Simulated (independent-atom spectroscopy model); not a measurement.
Simulated for a thin specimen: atoms × partial cross section (first Born approximation, Dirac-Hartree-Slater continuum), single scattering, no white lines or giant resonances. Listed are K, p, d and f edges from 35 to 3200 eV; where a pair is split by more than 0.35 of the window only the lower edge is given, and overlap of windows is ignored. Conditions: 100 keV beam, collection semi-angle 20 mrad, window 200 eV.

Question: Every element of the compound shows at least one peak. Which elements are present, and in what ratio?

```
edge (eV)  relative intensity
      162               100.0
      532                 7.3
     1071                0.76
     2472               0.071
```

In this model the signal per atom, relative to the largest, is 1.00 for the peak at 162, 0.0365 for the peak at 532, 0.00762 for the peak at 1071.

Answer: NaSO₂. Assignments: 162 S L2,3, 532 O K, 1071 Na K, 2472 S K. Intensity over signal per atom gives S 100.0/1.00 ≈ 100, O 7.3/0.0365 ≈ 200, Na 0.76/0.00762 ≈ 100, in the ratio 1 : 2 : 1.
